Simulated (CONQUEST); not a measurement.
KNbO3: equation of state with PBEsol

The system is KNbO3.

```xyz
5
Lattice="3.9960 0.0000 0.0000 0.0000 3.9960 0.0000 0.0000 0.0000 4.0630" Properties=species:S:1:pos:R:3 pbc="T T T"
Nb    1.9980    1.9980    2.0315
K     0.0000    0.0000    3.9899
O     1.9980    0.0000    1.8690
O     0.0000    1.9980    1.8690
O     1.9980    1.9980    3.8842
```

Measurements of this composition are mostly on another form, of space group No. 38.

```yaml
Program: CONQUEST 1.3
Task: equation of state
Functional: PBEsol
Potentials_or_basis: PseudoDojo NC PBEsol, DZP, grid of 48 × 48 × 48 points
k_mesh: 7 × 7 × 7
Occupations: fermi-dirac, width 0.05 eV
Spin: no spin polarisation
Solver: diagonalisation
SCF_tolerance: 1e-06
```

The equilibrium volume is 13.05 Å³/atom, the bulk modulus at fixed shape and positions is 183 GPa and the pressure derivative of the bulk modulus is 3.5 (rough: it moves with the points fitted).

Energy against volume, from the lowest point:
```csv
volume (Å³/atom),energy (meV/atom)
12.197,34.76
12.457,16.21
12.716,5.04
12.976,0.00
13.235,1.43
13.495,8.45
13.754,20.09
```

All runs of the series together: 25 min on 1 thread of AMD EPYC 9R45 96-Core Processor (Zen 5), on a shared host.

Caveat: the DZP basis gives volumes some 2 % larger than converged bases do, and moduli off by several per cent; the cell was scaled at fixed shape and fractional positions, which overstates the stiffness of a crystal with free parameters, most of all of layers and chains; the basis of atomic orbitals isn't converged, which shifts pressures, moduli and gaps.
